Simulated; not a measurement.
# HBr (P1) in the unnamed code: convergence with wavefunction cutoff

Aim: find how far wavefunction cutoff must go before the results for HBr settle, at PBEsol. This setting moves, with any that are tied to it; all else stays.

Everything below comes from runs of the unnamed code. Logs are shortened: lines on timing, memory, paths and dates and some standing lists are left out, and cuts for length are marked.

## Step 1: The cell of the first run

The typed cell holds 2 atoms: a = 3.354 Å, b = 4.373 Å, c = 4.573 Å, α = 81.92°, β = 68.49°, γ = 67.45°.

The cell comes from a database or a generator and needn't be the stable form of this composition.

The cell isn't the ideal one: atoms moved at random, drawn with an rms of 0.05 Å.

## Step 2: With wavefunction cutoff 400 eV

The input, input.yaml:

```yaml
crystal:
  lattice:
    - [3.353776, 0.0, 0.0]
    - [1.676888, 4.038815, 0.0]
    - [1.676888, 0.0, 4.2544]
  atoms:
    - { symbol: Br, position: [0.511313, 0.996384, 0.985935] }
    - { symbol: H, position: [0.012983, -0.004643, 0.993877] }
hamiltonian:
  xc: pbesol
  pseudopotentials: { kind: paw, source: jth, xc_functional: pbe }
kpoints:
  mp_grid: { grid: [7, 5, 5] }
scf:
  occupations: { method: cold, width: 0.1 }
output:
  forces: true
  stress: true
  eigenvalues: true
basis:
  ecutwfc: "400 eV"
```

Potentials or basis: JTH PAW.

Started as:

```bash
> dft run input.yaml --threads 2 --pin off --max-ram 5632MiB --backend cpu --events-out ev --progress --plain --runs-dir out
```

It took 0.55 s on 2 threads of AMD EPYC 9R45 (Zen 5), shared host; peak memory 0.34 GiB.

What came out:

- Free energy: -2749.4664 eV
- Pressure: -0.2 GPa
- Largest force: 0.343 eV/Å
- Band gap on the k mesh: 1.54 eV, indirect (least direct gap 1.90 eV)

## Step 3: With wavefunction cutoff 500 eV

input.yaml, as its differences from that of step 2:

```diff
@@ -20,2 +20,2 @@
 basis:
-  ecutwfc: "400 eV"
+  ecutwfc: "500 eV"
```

Potentials or basis: JTH PAW.

Started as:

```bash
> dft run input.yaml --threads 2 --pin off --max-ram 5632MiB --backend cpu --events-out ev --progress --plain --runs-dir out
```

It took 0.68 s on 2 threads of AMD EPYC 9R45 (Zen 5), shared host; peak memory 0.36 GiB.

What came out:

| Quantity | Value |
| --- | --- |
| Free energy | -2749.4792 eV |
| Pressure | -0.2 GPa |
| Largest force | 0.347 eV/Å |
| Band gap on the k mesh | 1.53 eV, indirect (least direct gap 1.89 eV) |

## Step 4: With wavefunction cutoff 600 eV

input.yaml, as its differences from that of step 3:

```diff
@@ -20,2 +20,2 @@
 basis:
-  ecutwfc: "500 eV"
+  ecutwfc: "600 eV"
```

Started as:

```bash
> dft run input.yaml --threads 2 --pin off --max-ram 5632MiB --backend cpu --events-out ev --progress --plain --runs-dir out
```

Run time: 0.94 s. Hardware: 2 threads of AMD EPYC 9R45 (Zen 5), shared host; peak memory 0.4 GiB.

What came out:

| Property | Result |
| --- | --- |
| Free energy | -2749.4828 eV |
| Pressure | -0.2 GPa |
| Largest force | 0.348 eV/Å |
| Band gap on the k mesh | 1.53 eV, indirect (least direct gap 1.89 eV) |

## Step 5: With wavefunction cutoff 700 eV

input.yaml, as its differences from that of step 4:

```diff
@@ -20,2 +20,2 @@
 basis:
-  ecutwfc: "600 eV"
+  ecutwfc: "700 eV"
```

Started as:

```bash
> dft run input.yaml --threads 2 --pin off --max-ram 5632MiB --backend cpu --events-out ev --progress --plain --runs-dir out
```

It took 1.1 s on 2 threads of AMD EPYC 9R45 (Zen 5), shared host; peak memory 0.45 GiB.

Results:

| Item | Value |
| --- | --- |
| Free energy | -2749.4838 eV |
| Pressure | -0.2 GPa |
| Largest force | 0.348 eV/Å |
| Band gap on the k mesh | 1.53 eV, indirect (least direct gap 1.88 eV) |

## Step 6: With wavefunction cutoff 850 eV

input.yaml, as its differences from that of step 5:

```diff
@@ -20,2 +20,2 @@
 basis:
-  ecutwfc: "700 eV"
+  ecutwfc: "850 eV"
```

Potentials or basis: JTH PAW.

Started as:

```bash
> dft run input.yaml --threads 2 --pin off --max-ram 5632MiB --backend cpu --events-out ev --progress --plain --runs-dir out
```

Run time: 1.2 s. Hardware: 2 threads of AMD EPYC 9R45 (Zen 5), shared host; peak memory 0.53 GiB.

It converged, with:

- Free energy: -2749.4840 eV
- Pressure: -0.2 GPa
- Largest force: 0.348 eV/Å
- Band gap on the k mesh: 1.53 eV, indirect (least direct gap 1.88 eV)

## Step 7: With wavefunction cutoff 1000 eV

input.yaml, as its differences from that of step 6:

```diff
@@ -20,2 +20,2 @@
 basis:
-  ecutwfc: "850 eV"
+  ecutwfc: "1000 eV"
```

Started as:

```bash
> dft run input.yaml --threads 2 --pin off --max-ram 5632MiB --backend cpu --events-out ev --progress --plain --runs-dir out
```

Run time: 1.6 s. Hardware: 2 threads of AMD EPYC 9R45 (Zen 5), shared host; peak memory 0.61 GiB.

It converged, with:

```
Free energy            : -2749.4840 eV
Pressure               : -0.2 GPa
Largest force          : 0.348 eV/Å
Band gap on the k mesh : 1.53 eV, indirect (least direct gap 1.88 eV)
```

## Step 8: With wavefunction cutoff 1200 eV

input.yaml, as its differences from that of step 7:

```diff
@@ -20,2 +20,2 @@
 basis:
-  ecutwfc: "1000 eV"
+  ecutwfc: "1200 eV"
```

Started as:

```bash
> dft run input.yaml --threads 2 --pin off --max-ram 5632MiB --backend cpu --events-out ev --progress --plain --runs-dir out
```

Run time: 2 s. Hardware: 2 threads of AMD EPYC 9R45 (Zen 5), shared host; peak memory 0.7 GiB.

It converged, with:

```
Free energy            : -2749.4841 eV
Pressure               : -0.2 GPa
Largest force          : 0.348 eV/Å
Band gap on the k mesh : 1.53 eV, indirect (least direct gap 1.88 eV)
```

## Step 9: With wavefunction cutoff 1400 eV

input.yaml, as its differences from that of step 8:

```diff
@@ -20,2 +20,2 @@
 basis:
-  ecutwfc: "1200 eV"
+  ecutwfc: "1400 eV"
```

Potentials or basis: JTH PAW.

Started as:

```bash
> dft run input.yaml --threads 2 --pin off --max-ram 5632MiB --backend cpu --events-out ev --progress --plain --runs-dir out
```

It took 2.5 s on 2 threads of AMD EPYC 9R45 (Zen 5), shared host; peak memory 0.83 GiB.

Results (log left out):

```yaml
Free_energy: -2749.4842 eV
Pressure: -0.2 GPa
Largest_force: 0.348 eV/Å
Band_gap_on_the_k_mesh: 1.53 eV, indirect (least direct gap 1.88 eV)
```

## Step 10: With wavefunction cutoff 1700 eV

input.yaml, as its differences from that of step 9:

```diff
@@ -20,2 +20,2 @@
 basis:
-  ecutwfc: "1400 eV"
+  ecutwfc: "1700 eV"
```

Potentials or basis: JTH PAW.

Started as:

```bash
> dft run input.yaml --threads 2 --pin off --max-ram 5632MiB --backend cpu --events-out ev --progress --plain --runs-dir out
```

What it wrote:

```text
Warning: the checks of this Br dataset prove no rule for summing its radial tables, as where they were carried onto another mesh than they were made on, and Gregory's rule is taken, under which a leading mesh point left out moves its sums only by what lay on the interval it spanned. That does not make them correct, and they differ from Quantum ESPRESSO's on this file; a re-export a fraction of a mesh step off can move them. hamiltonian.pseudopotentials.radial_quadrature: simpson_from_first_knot sums it by `pw.x`'s rule; on a PAW file no value gives `pw.x`'s numbers. What more to know: hamiltonian.pseudopotentials.radial_quadrature, in the input reference
Warning: the checks of this H dataset prove no rule for summing its radial tables, as where they were carried onto another mesh than they were made on, and Gregory's rule is taken, under which a leading mesh point left out moves its sums only by what lay on the interval it spanned. That does not make them correct, and they differ from Quantum ESPRESSO's on this file; a re-export a fraction of a mesh step off can move them. hamiltonian.pseudopotentials.radial_quadrature: simpson_from_first_knot sums it by `pw.x`'s rule; on a PAW file no value gives `pw.x`'s numbers. What more to know: hamiltonian.pseudopotentials.radial_quadrature, in the input reference
Warning: RAYON_NUM_THREADS=2 ignored (pool sized by the plan → 2); use --threads N
Engine: dft, x86_64-unknown-linux-gnu
Pseudopotentials: kind: paw
Pseudopotential: Br, paw, valence charge 7, recommended cutoff 300 eV (normal), Br.paw
Pseudopotential: H, paw, valence charge 1, recommended cutoff 630 eV (normal), H.paw
Functional definition: PBEsol
  exchange = pbesol_x
  correlation = pbesol_c
Crystal: 2 atoms, lattice volume = 57.627 Å³
Basis set: ecut = 1700 eV, 9165 PW (Γ), exchange–correlation on 120×150×160 points (8 copies of the dense FFT grid, shifted against one another)
Bands: 8, of which v1, the nominal top of the filled ones, is band 4 counted from 1 (3 counted from 0)
Symmetry: 1 space group operations
Space group: P1 (ITA 1), of the structure as read, at distance tolerance 3.9e-5 Å
k-points: 88 of 175 (time reversal used)
Non-local potential: Br, projectors of the file, l = 0: 2, l = 1: 2
Non-local potential: H, projectors of the file, l = 0: 2, l = 1: 1
PAW form: soft (Blöchl's): semilocal exchange-correlation on the pseudo side does not see the compensation charge
PAW one-centre angular grid: Br, 110 points (default); XC on 64 Gauss nodes
PAW one-centre angular grid: H, 110 points (default); XC on 64 Gauss nodes
Initial density: superposition of atomic densities (chi_scale 0.1, normalization cell, long waves kept (reshape's long-wave potential 0.01 eV rms))
Initial wavefunctions: pseudopotential atomic-orbital guess
Functional: x = pbesol(κ = 0.804, μ = 0.12345679012345678), c = pbesol(β = 0.046)
SCF iter   1: F=—  HF=-2749.504488 eV  |F-HF|=—  |Δ(HF+E_count)|=         —  Δρ=1.52e-2  dr2=1.21e-1  ethr=3.10e-3  ⟨swp⟩=6.8  Hψ=7021  notcnv=0
preconditioner: auto → none  [insulator: Δε(μ)=1.817 eV  Ē_g=13.751 eV  σ=0.100 eV  W_gap=1.00  n_scr=4 (ndim 8)  ℏωp=13.8 eV  f_vac=0.167  D(μ)=0.00/eV (n_scr^D=0)  ε∞_Penn≈2.0]
SCF iter   2: F=—  HF=-2749.481810 eV  |F-HF|=—  |Δ(HF+E_count)|=   2.27e-2  S|Δr|=    0.00e0  Δρ=6.47e-3  dr2=1.26e-2  ethr=1.51e-3  ⟨swp⟩=3.0  Hψ=1933  notcnv=0
SCF iter   3: F=—  HF=-2749.483656 eV  |F-HF|=—  |Δ(HF+E_count)|=   1.85e-3  S|Δr|=    0.00e0  Δρ=1.88e-3  dr2=1.28e-3  ethr=1.57e-4  ⟨swp⟩=1.2  Hψ=751  notcnv=0
SCF iter   4: F=—  HF=-2749.484194 eV  |F-HF|=—  |Δ(HF+E_count)|=   5.38e-4  S|Δr|=    0.00e0  Δρ=2.50e-4  dr2=2.11e-5  ethr=1.60e-5  ⟨swp⟩=2.1  Hψ=1062  notcnv=0
SCF iter   5: F=—  HF=-2749.484200 eV  |F-HF|=—  |Δ(HF+E_count)|=   5.74e-6  S|Δr|=    0.00e0  Δρ=2.13e-5  dr2=1.98e-7  ethr=2.64e-7  ⟨swp⟩=2.3  Hψ=1031  notcnv=0
SCF iter   6: F=-2749.484200 eV  HF=-2749.484200 eV  |F-HF|=2.04e-9  |Δ(HF+E_count)|=   1.35e-7  S|Δr|=    0.00e0  Δρ=5.35e-6  dr2=9.50e-9  ethr=1.25e-9  ⟨swp⟩=7.9  Hψ=4801  notcnv=0
SCF 1 converged in 6 iterations: F = -2749.484200 eV  dr2 = 9.50e-9
SCF converged after 6 iterations
Stability not checked: this state was not tested for a lower state beside it, because cold or Methfessel-Paxton smearing, or corrected tetrahedra, fill the levels in a way that the test cannot read (fill_not_monotonic; see scf.lower_state_search)
Free energy (F): -2749.484200 eV
Harris-Foulkes:  -2749.484200 eV  (|F-HF|=2.04e-9)
Internal energy: -2749.484200 eV  (E = F + TS)
E sigma→0 (E₀):  -2749.484200 eV
Fermi energy:    -1.447521 eV
Step filling:    the computed levels leave a gap of 1.5280 eV = 15.3 smearing widths at the electron count; against every level under it full and every level over it empty, smearing changes F+E_penalty+E_count by -3.55e-29 meV and its σ→0 estimate by -4.22e-26 meV
--- Per-component energies (eV) ---
  E_band       = -55.722153
  E_kinetic    = 142.224058
  E_local      = -272.051657  (includes V_loc(G=0)·N_el)
  E_nonlocal   = 1.178748
  E_hartree    = 99.810118
  E_xc         = -173.891858
  E_vxc        = -131.426153  (∫ρ·V_xc dr)
  E_paw        = -2296.332016  (= ΣΔE_a)
  E_vpaw       = 4.732184  (= ΣTr[D̂ρ^β])
  E_aug_tail   = -0.000001  (compensation charges beyond the density's cutoff)
  E_ewald      = -250.421593
  E_smearing   = 0.000000  (= −TS)
  E_closure    = -0.000000  (closes the sum)
  Σ components = -2749.484200   (vs F -2749.484200, Δ=0.00e0)
--- Forces (eV/Å), atoms counted from 1 ---
  atom   1  Br    -0.32476957     0.01525833    -0.12341566
  atom   2  H      0.32475479    -0.01526039     0.12342982
  max |Σ_I F_I| component: 1.48e-5 eV/Å
--- Stress (GPa, compression-positive) ---
       -0.330625      -0.003723       0.030882
       -0.003723      -0.090942      -0.001444
        0.030882      -0.001444      -0.109022
  P = ⅓ Tr σ = -0.1769 GPa (-1.769 kbar)
--- Band table (eV; the first three rows and the last of 88) ---
  k-point 0: bands = ["-16.3961", "-2.7984", "-2.6221", "-2.6117", "-0.6215", "3.6228", "7.1188", "12.1690"]
  k-point 1: bands = ["-16.3800", "-3.1240", "-2.6255", "-2.5970", "-0.6406", "4.2997", "7.3639", "10.9092"]
  k-point 2: bands = ["-16.3536", "-3.5712", "-2.6468", "-2.5559", "-0.6712", "5.5897", "7.2535", "9.9660"]
  k-point 87: bands = ["-15.1495", "-9.0487", "-2.5281", "-2.4759", "6.2269", "6.5980", "7.9449", "8.5282"]
```

Wall time 3.3 s (2 threads of AMD EPYC 9R45 (Zen 5), shared host); peak memory 1 GiB.

What came out:

- Free energy: -2749.4842 eV
- Pressure: -0.2 GPa
- Largest force: 0.348 eV/Å
- Band gap on the k mesh: 1.53 eV, indirect (least direct gap 1.88 eV)

## Step 11: The series at a glance

| wavefunction cutoff | energy less the tightest run, at zero smearing (meV/atom) | largest force (eV/Å) | gap on the mesh (eV) | SCF cycles | CPU time (s) | peak memory (GiB) |
| --- | --- | --- | --- | --- | --- | --- |
| 400 eV | 8.92 | 0.343 | 1.539 | 6 | 1 | 0.34 |
| 500 eV | 2.52 | 0.347 | 1.531 | 6 | 1.3 | 0.36 |
| 600 eV | 0.68 | 0.348 | 1.529 | 6 | 1.8 | 0.4 |
| 700 eV | 0.20 | 0.348 | 1.528 | 6 | 2.1 | 0.45 |
| 850 eV | 0.09 | 0.348 | 1.528 | 6 | 2.4 | 0.53 |
| 1000 eV | 0.08 | 0.348 | 1.528 | 6 | 3.1 | 0.61 |
| 1200 eV | 0.04 | 0.348 | 1.528 | 6 | 4 | 0.7 |
| 1400 eV | 0.02 | 0.348 | 1.528 | 6 | 5 | 0.83 |
| 1700 eV | 0.00 | 0.348 | 1.528 | 6 | 6.5 | 1 |

Against the tightest run, the energy stays within 1 meV/atom from 600 eV on; the largest force stays within 0.005 eV/Å from 400 eV on; the gap on the mesh stays within 0.01 eV from 500 eV on. The tightest run that finished is the yardstick and may itself not be fully converged.

Caveats: odd divisions of the mesh miss points on the zone boundary, where band edges often lie, so the gap on the mesh can be too wide.
